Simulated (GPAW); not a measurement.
# SmAg (Pm-3m) in GPAW: convergence with plane-wave cutoff (eV)

Aim: find how far plane-wave cutoff (eV) must go before the results for SmAg settle, at PBE. This setting moves, with any that are tied to it; all else stays.

Program: GPAW 26.7.0. These are calculated values, not measurements. Logs are shortened: lines on timing, memory, paths and dates and some standing lists are left out, and cuts for length are marked. The log counts tension as positive stress, the text compression.

### Step 1. Starting point

The structure is cubic, space group Pm-3m (No. 221). Conventional cell: a = 3.673 Å, b = 3.673 Å, c = 3.673 Å, α = 90.00°, β = 90.00°, γ = 90.00°. Sm (site symmetry m-3m) is surrounded by 8 Ag at 3.18 Å. Ag (site symmetry m-3m) is surrounded by 8 Sm at 3.18 Å.

### Step 2. With plane-wave cutoff (eV) 300

run.py reads:

```python
from ase.dft.bandgap import bandgap
from ase.io import read, write
from ase.units import GPa
from gpaw import GPAW, PW

atoms = read('SmAg.xyz')
atoms.set_initial_magnetic_moments([5.0, 0.0])

calc = GPAW(mode=PW(300),
            xc='PBE',
            kpts={'size': (6, 6, 6), 'gamma': True},
            occupations={'name': 'fermi-dirac', 'width': 0.05},
            nbands=33,
            convergence={'density': 1e-05, 'energy': 1e-05},
            maxiter=100,
            txt='gpaw.txt')
atoms.calc = calc
energy = atoms.get_potential_energy()
forces = atoms.get_forces()
stress = atoms.get_stress()
calc.write('gs.gpw')
write('result.traj', atoms)
print(f'Energy: {energy:.6f} eV')
print('Forces (eV/A):')
print(forces.round(4))
print('Stress (GPa):', (stress / GPa).round(3))
print('Moments:', calc.get_magnetic_moments().round(3))
print('Fermi level:', round(calc.get_fermi_level(), 4), 'eV')
print(f'Gap: {bandgap(calc)[0]:.4f} eV, direct: {bandgap(calc, direct=True)[0]:.4f} eV')
```

SmAg.xyz reads:

```xyz
2
Lattice="3.6730000000 0.0000000000 0.0000000000 0.0000000000 3.6730000000 0.0000000000 0.0000000000 0.0000000000 3.6730000000" Properties=species:S:1:pos:R:3 pbc="T T T"
Sm     1.8365000000      1.8365000000      1.8365000000
Ag     0.0000000000      0.0000000000      0.0000000000
```

Potentials or basis: GPAW PAW data sets (gpaw-data 1.2.1), pw.

On the command line:

```console
> OMP_NUM_THREADS=1 python run.py
```

gpaw.txt:

```text
__  _  _
 | _ |_)|_||  |
 |__||  | ||/\| - 26.7.0

Input parameters:
  mode=PW(ecut=300.0),
  convergence={'density': 1e-05, 'energy': 1e-05},
  kpts=MonkhorstPack(size=(6, 6, 6), gamma=True),
  maxiter=100,
  nbands=33,
  occupations=Occupations(name='fermi-dirac', width=0.05),
  xc=XC(name='PBE')

Diagonalizing LCAO Hamiltonian
Converting LCAO to pw mode
   .--------.
  /|        |
 * |        |
 | |   Sm   |
 | |        |
 | .--------.
 |/        /
 Ag-------*

Atoms  # Å, Bohr magnetons
|   | symbol |        x |        y |        z |    initial magnetic moments |
|---|--------|----------|----------|----------|-----------------------------|
| 0 |     Sm | 1.836500 | 1.836500 | 1.836500 | ( 0.0000,  0.0000,  5.0000) |
| 1 |     Ag | 0.000000 | 0.000000 | 0.000000 | ( 0.0000,  0.0000,  0.0000) |

Unit cell  # Å
| periodic |        x |        y |        z |  lengths |    angles |
|----------|----------|----------|----------|----------|-----------|
|      yes | 3.673000 | 0.000000 | 0.000000 | 3.673000 | 90.000000 |
|      yes | 0.000000 | 3.673000 | 0.000000 | 3.673000 | 90.000000 |
|      yes | 0.000000 | 0.000000 | 3.673000 | 3.673000 | 90.000000 |

Number of symmetries: 48
Symmetry operations  # r_c * U_cc + t_c -> r_c
|    | kind |            matrix            |
|----|------|------------------------------|
|  0 |  E   |  1, 0, 0,  0, 1, 0,  0, 0, 1 |
|  1 |  σ   |  1, 0, 0,  0, 1, 0,  0, 0,-1 |
|  2 |  σ   |  1, 0, 0,  0, 0, 1,  0, 1, 0 |
|  3 |  C4  |  1, 0, 0,  0, 0, 1,  0,-1, 0 |
|  4 |  C4  |  1, 0, 0,  0, 0,-1,  0, 1, 0 |
|  5 |  σ   |  1, 0, 0,  0, 0,-1,  0,-1, 0 |
|  6 |  σ   |  1, 0, 0,  0,-1, 0,  0, 0, 1 |
|  7 |  C2  |  1, 0, 0,  0,-1, 0,  0, 0,-1 |
|  8 |  σ   |  0, 1, 0,  1, 0, 0,  0, 0, 1 |
|  9 |  C2  |  0, 1, 0,  1, 0, 0,  0, 0,-1 |
| 10 |  C3  |  0, 1, 0,  0, 0, 1,  1, 0, 0 |
| 11 |  S6  |  0, 1, 0,  0, 0, 1, -1, 0, 0 |
| 12 |  S6  |  0, 1, 0,  0, 0,-1,  1, 0, 0 |
| 13 |  C3  |  0, 1, 0,  0, 0,-1, -1, 0, 0 |
| 14 |  C4  |  0, 1, 0, -1, 0, 0,  0, 0, 1 |
| 15 |  S4  |  0, 1, 0, -1, 0, 0,  0, 0,-1 |
| 16 |  C3  |  0, 0, 1,  1, 0, 0,  0, 1, 0 |
| 17 |  S6  |  0, 0, 1,  1, 0, 0,  0,-1, 0 |
| 18 |  σ   |  0, 0, 1,  0, 1, 0,  1, 0, 0 |
| 19 |  C4  |  0, 0, 1,  0, 1, 0, -1, 0, 0 |
| 20 |  C2  |  0, 0, 1,  0,-1, 0,  1, 0, 0 |
| 21 |  S4  |  0, 0, 1,  0,-1, 0, -1, 0, 0 |
| 22 |  S6  |  0, 0, 1, -1, 0, 0,  0, 1, 0 |
| 23 |  C3  |  0, 0, 1, -1, 0, 0,  0,-1, 0 |
| 24 |  S6  |  0, 0,-1,  1, 0, 0,  0, 1, 0 |
| 25 |  C3  |  0, 0,-1,  1, 0, 0,  0,-1, 0 |
| 26 |  C4  |  0, 0,-1,  0, 1, 0,  1, 0, 0 |
| 27 |  σ   |  0, 0,-1,  0, 1, 0, -1, 0, 0 |
| 28 |  S4  |  0, 0,-1,  0,-1, 0,  1, 0, 0 |
| 29 |  C2  |  0, 0,-1,  0,-1, 0, -1, 0, 0 |
| 30 |  C3  |  0, 0,-1, -1, 0, 0,  0, 1, 0 |
| 31 |  S6  |  0, 0,-1, -1, 0, 0,  0,-1, 0 |
| 32 |  C4  |  0,-1, 0,  1, 0, 0,  0, 0, 1 |
| 33 |  S4  |  0,-1, 0,  1, 0, 0,  0, 0,-1 |
| 34 |  S6  |  0,-1, 0,  0, 0, 1,  1, 0, 0 |
| 35 |  C3  |  0,-1, 0,  0, 0, 1, -1, 0, 0 |
| 36 |  C3  |  0,-1, 0,  0, 0,-1,  1, 0, 0 |
| 37 |  S6  |  0,-1, 0,  0, 0,-1, -1, 0, 0 |
| 38 |  σ   |  0,-1, 0, -1, 0, 0,  0, 0, 1 |
| 39 |  C2  |  0,-1, 0, -1, 0, 0,  0, 0,-1 |
| 40 |  σ   | -1, 0, 0,  0, 1, 0,  0, 0, 1 |
| 41 |  C2  | -1, 0, 0,  0, 1, 0,  0, 0,-1 |
[... 108 lines left out ...]
eigensolver:
  PPCG
  Converge bands: occupied
  niter=2

density mixing:
  MSR1-Mixer
  Pratt-step length: 0.05
  Maximum mixing coefficient: 0.75
  Old densities: 10
  SVD Regularization: 0.005
  Good broyden scale: 1.0
  Trust region scale: 1.0
  Backstep threshold: 4.0
  History deletion threshold: 6.0
  Fourier metric: weight=20.0, sigma=0.015

occupation numbers:
  Fermi-Dirac:
    width: 0.0500  # eV

poisson solver:
  ecut: 2400.0  # eV

xc functional:
  name: PBE with 2 nearest neighbor stencil

convergence criteria:
- Maximum integral of absolute [dens]ity change: 1e-05 electrons / valence electron
- Maximum [total energy] change in last 3 cyles: 1e-05 eV / valence electron
- Maximum integral of absolute [eigenst]ate change: 4e-08 eV^2 / valence electron
maximum number of iterations: 100

SCF iterations
|iter     | |      energy | eigst |  dens |  magmom |
|---------|-|-------------|-------|-------|---------|
|iter:   1| |  -15.301812 | -0.50 |       |  +5.0084|
|iter:   2| |  -11.467845 | -1.48 | -0.55 |  +4.9037|
|iter:   3| |  -11.165160 | -3.10 | -0.99 |  +4.9584|
|iter:   4| |  -10.831794 | -2.17 | -1.13 |  +5.0993|
|iter:   5| |  -10.794565 | -2.67 | -1.28 |  +5.2917|
|iter:   6| |  -10.819679 | -3.82 | -1.38 |  +5.5368|
|iter:   7| |  -10.836252 | -4.07 | -1.63 |  +5.8012|
|iter:   8| |  -10.836448 | -3.68 | -1.71 |  +6.0683|
|iter:   9| |  -10.839202 | -5.56 | -2.39 |  +6.1193|
|iter:  10| |  -10.839794 | -4.27 | -2.28 |  +6.2177|
|iter:  11| |  -10.840277 | -5.79 | -2.80 |  +6.2315|
|iter:  12| |  -10.840498 | -5.56 | -3.13 |  +6.2605|
|iter:  13| |  -10.840620 | -6.58 | -3.48 |  +6.2714|
|iter:  14| |  -10.840642c| -7.86c| -4.07 |  +6.2740|
|iter:  15| |  -10.840643c| -7.67c| -4.67 |  +6.2736|
|iter:  16| |  -10.840642c| -8.82c| -5.16c|  +6.2736|

Converged in 16 steps
Energy contributions relative to reference atoms: (reference = -428335.596071)

Energy contributions:
  Kinetic:          -2.609649
  Coulomb:           1.582289
  Zero:              1.027972
  External:          0.000000
  Xc:              -10.787136
  Entropy:          -0.108236
  Spinorbit:         0.000000
  ----------------------------
  Free energy:     -10.894760
  Extrapolated:    -10.840642

dipole moment: (-11.620694, -11.620694, -11.620694)  # |e|*Ang

Total magnetic moment: (0.000000, 0.000000, 6.273577)

Local magnetic moments
|        x |        y |        z |
|----------|----------|----------|
| 0.000000 | 0.000000 | 5.534763 |  # Sm   0
| 0.000000 | 0.000000 | 0.058103 |  # Ag   1

Fermi level: 9.159
Eigenvalues  # (at kpt = [0.000, 0.000, 0.000])
| band index |      eig [eV] | occ [0-1] |      eig [eV] | occ [0-1] |
|------------|---------------|-----------|---------------|-----------|
|          0 |       -46.920 |     1.000 |       -46.905 |     1.000 |
|        ... |               |           |               |           |
|          9 |         3.582 |     1.000 |         3.707 |     1.000 |
|         10 |         4.352 |     1.000 |         4.390 |     1.000 |
|         11 |         4.352 |     1.000 |         4.390 |     1.000 |
|         12 |         4.352 |     1.000 |         4.390 |     1.000 |
|         13 |         8.967 |     0.979 |        10.711 |     0.000 |
|         14 |         8.967 |     0.979 |        10.711 |     0.000 |
|         15 |         8.967 |     0.979 |        12.690 |     0.000 |
|         16 |         9.004 |     0.957 |        12.690 |     0.000 |
|         17 |         9.004 |     0.957 |        12.690 |     0.000 |
|         18 |         9.004 |     0.957 |        12.788 |     0.000 |
|         19 |         9.111 |     0.722 |        12.788 |     0.000 |
|         20 |         9.759 |     0.000 |        12.788 |     0.000 |
|         21 |         9.759 |     0.000 |        12.999 |     0.000 |
|         22 |        14.263 |     0.000 |        15.388 |     0.000 |
|         23 |        14.263 |     0.000 |        15.388 |     0.000 |
|        ... |               |           |               |           |
|         32 |        22.718 |     0.000 |        23.484 |     0.000 |

No gap
No difference between direct/indirect transitions

Forces  # eV/Ang
|        x |        y |        z |
|----------|----------|----------|
|  0.00000 |  0.00000 |  0.00000 |  # Sm   0
| -0.00000 | -0.00000 | -0.00000 |  # Ag   1

Stress tensor  # eV/Ang^3
|         x |         y |         z |
|-----------|-----------|-----------|
| -0.015055 |  0.000000 |  0.000000 |
|  0.000000 | -0.015055 |  0.000000 |
|  0.000000 |  0.000000 | -0.015055 |

# Writing to gs.gpw (mode='')
```

stdout:

```text
Energy: -10.840642 eV
Forces (eV/A):
[[ 0.  0.  0.]
 [-0. -0. -0.]]
Stress (GPa): [-2.412 -2.412 -2.412  0.     0.     0.   ]
Moments: [5.535 0.058]
Fermi level: 9.1591 eV
Gap: 0.0000 eV, direct: 0.0000 eV
```

It took 29 s on 1 thread of Arm Neoverse V1, shared host; peak memory 0.16 GiB.

Results:

```
Free energy            : -10.8948 eV
Pressure               : 2.4 GPa
Band gap on the k mesh : none (metal or under the smearing width)
Net moment             : 6.27 μB per cell
Site moments           : Sm +5.53; Ag +0.06 μB
```

### Step 3. With plane-wave cutoff (eV) 350

Changes to run.py since step 2:

```diff
@@ -8,3 +8,3 @@
 
-calc = GPAW(mode=PW(300),
+calc = GPAW(mode=PW(350),
             xc='PBE',
```

SmAg.xyz is that of step 2.

Potentials or basis: GPAW PAW data sets (gpaw-data 1.2.1), pw.

On the command line:

```console
> OMP_NUM_THREADS=1 python run.py
```

Wall time 31 s (1 thread of Arm Neoverse V1, shared host); peak memory 0.17 GiB.

Results:

```yaml
Free_energy: -11.0714 eV
Pressure: 1.9 GPa
Band_gap_on_the_k_mesh: none (metal or under the smearing width)
Net_moment: 6.28 μB per cell
Site_moments: Sm +5.55; Ag +0.06 μB
```

### Step 4. With plane-wave cutoff (eV) 400

Changes to run.py since step 3:

```diff
@@ -8,3 +8,3 @@
 
-calc = GPAW(mode=PW(350),
+calc = GPAW(mode=PW(400),
             xc='PBE',
```

SmAg.xyz is that of step 3.

On the command line:

```console
> OMP_NUM_THREADS=1 python run.py
```

It took 47 s on 1 thread of Arm Neoverse V1, shared host; peak memory 0.18 GiB.

What came out:

```yaml
Free_energy: -11.2282 eV
Pressure: 2.5 GPa
Band_gap_on_the_k_mesh: none (metal or under the smearing width)
Net_moment: 6.29 μB per cell
Site_moments: Sm +5.56; Ag +0.06 μB
```

### Step 5. With plane-wave cutoff (eV) 500

Changes to run.py since step 4:

```diff
@@ -8,3 +8,3 @@
 
-calc = GPAW(mode=PW(400),
+calc = GPAW(mode=PW(500),
             xc='PBE',
```

SmAg.xyz is that of step 4.

On the command line:

```console
> OMP_NUM_THREADS=1 python run.py
```

Wall time 45 s (1 thread of Arm Neoverse V1, shared host); peak memory 0.19 GiB.

What came out:

| Item | Value |
| --- | --- |
| Free energy | -11.3542 eV |
| Pressure | 4.4 GPa |
| Band gap on the k mesh | none (metal or under the smearing width) |
| Net moment | 6.29 μB per cell |
| Site moments | Sm +5.57; Ag +0.06 μB |

### Step 6. With plane-wave cutoff (eV) 600

Changes to run.py since step 5:

```diff
@@ -8,3 +8,3 @@
 
-calc = GPAW(mode=PW(500),
+calc = GPAW(mode=PW(600),
             xc='PBE',
```

SmAg.xyz is that of step 5.

Potentials or basis: GPAW PAW data sets (gpaw-data 1.2.1), pw.

On the command line:

```console
> OMP_NUM_THREADS=1 python run.py
```

Run time: 71 s. Hardware: 1 thread of Arm Neoverse V1, shared host; peak memory 0.21 GiB.

It converged, with:

```
Free energy            : -11.3625 eV
Pressure               : 4.6 GPa
Band gap on the k mesh : none (metal or under the smearing width)
Net moment             : 6.29 μB per cell
Site moments           : Sm +5.57; Ag +0.06 μB
```

### Step 7. With plane-wave cutoff (eV) 700

Changes to run.py since step 6:

```diff
@@ -8,3 +8,3 @@
 
-calc = GPAW(mode=PW(600),
+calc = GPAW(mode=PW(700),
             xc='PBE',
```

SmAg.xyz is that of step 6.

On the command line:

```console
> OMP_NUM_THREADS=1 python run.py
```

Run time: 87 s. Hardware: 1 thread of Arm Neoverse V1, shared host; peak memory 0.23 GiB.

Results (log left out):

```yaml
Free_energy: -11.3745 eV
Pressure: 4.5 GPa
Band_gap_on_the_k_mesh: none (metal or under the smearing width)
Net_moment: 6.29 μB per cell
Site_moments: Sm +5.57; Ag +0.06 μB
```

### Step 8. With plane-wave cutoff (eV) 800

Changes to run.py since step 7:

```diff
@@ -8,3 +8,3 @@
 
-calc = GPAW(mode=PW(700),
+calc = GPAW(mode=PW(800),
             xc='PBE',
```

SmAg.xyz is that of step 7.

On the command line:

```console
> OMP_NUM_THREADS=1 python run.py
```

It took 94 s on 1 thread of Arm Neoverse V1, shared host; peak memory 0.25 GiB.

It converged, with:

* Free energy: -11.3818 eV
* Pressure: 4.7 GPa
* Band gap on the k mesh: none (metal or under the smearing width)
* Net moment: 6.29 μB per cell
* Site moments: Sm +5.57; Ag +0.06 μB

### Step 9. With plane-wave cutoff (eV) 1000

Changes to run.py since step 8:

```diff
@@ -8,3 +8,3 @@
 
-calc = GPAW(mode=PW(800),
+calc = GPAW(mode=PW(1000),
             xc='PBE',
```

SmAg.xyz is that of step 8.

Potentials or basis: GPAW PAW data sets (gpaw-data 1.2.1), pw.

On the command line:

```console
> OMP_NUM_THREADS=1 python run.py
```

Run time: 2.2 min. Hardware: 1 thread of Arm Neoverse V1, shared host; peak memory 0.29 GiB.

Results (log left out):

```
Free energy            : -11.3841 eV
Pressure               : 4.7 GPa
Band gap on the k mesh : none (metal or under the smearing width)
Net moment             : 6.29 μB per cell
Site moments           : Sm +5.57; Ag +0.06 μB
```

### Step 10. With plane-wave cutoff (eV) 1200

Changes to run.py since step 9:

```diff
@@ -8,3 +8,3 @@
 
-calc = GPAW(mode=PW(1000),
+calc = GPAW(mode=PW(1200),
             xc='PBE',
```

SmAg.xyz is that of step 9.

On the command line:

```console
> OMP_NUM_THREADS=1 python run.py
```

Wall time 2.8 min (1 thread of Arm Neoverse V1, shared host); peak memory 0.34 GiB.

It converged, with:

```yaml
Free_energy: -11.3864 eV
Pressure: 4.7 GPa
Band_gap_on_the_k_mesh: none (metal or under the smearing width)
Net_moment: 6.29 μB per cell
Site_moments: Sm +5.57; Ag +0.06 μB
```

### Step 11. The series at a glance

| plane-wave cutoff (eV) | energy less the tightest run, at zero smearing (meV/atom) | pressure (GPa) | largest site moment (μB) | SCF cycles | CPU time (s) | peak memory (GiB) |
| --- | --- | --- | --- | --- | --- | --- |
| 300 | 245.95 | 2.41 | 5.53 | 16 | 29 | 0.16 |
| 350 | 157.56 | 1.94 | 5.55 | 16 | 31 | 0.17 |
| 400 | 78.98 | 2.47 | 5.56 | 16 | 47 | 0.18 |
| 500 | 16.13 | 4.39 | 5.57 | 16 | 45 | 0.19 |
| 600 | 11.97 | 4.63 | 5.57 | 16 | 71 | 0.21 |
| 700 | 5.96 | 4.54 | 5.57 | 16 | 87 | 0.23 |
| 800 | 2.29 | 4.70 | 5.57 | 16 | 94 | 0.25 |
| 1000 | 1.16 | 4.69 | 5.57 | 16 | 130 | 0.29 |
| 1200 | 0.00 | 4.74 | 5.57 | 16 | 170 | 0.34 |

Against the tightest run, the pressure stays within 0.1 GPa from 800 on; the largest site moment stays within 0.02 μB from 400 on. Not settled before the last step: the energy (to 1 meV/atom). The tightest run that finished is the yardstick and may itself not be fully converged.

Caveats: one-centre terms of the f shell are cut off; the magnetic or orbital state may not be the lowest; spin-orbit coupling is left out, which moves the levels of the heavy elements; without U or exact exchange the f levels are misplaced, which can close gaps and shift moments and volumes.
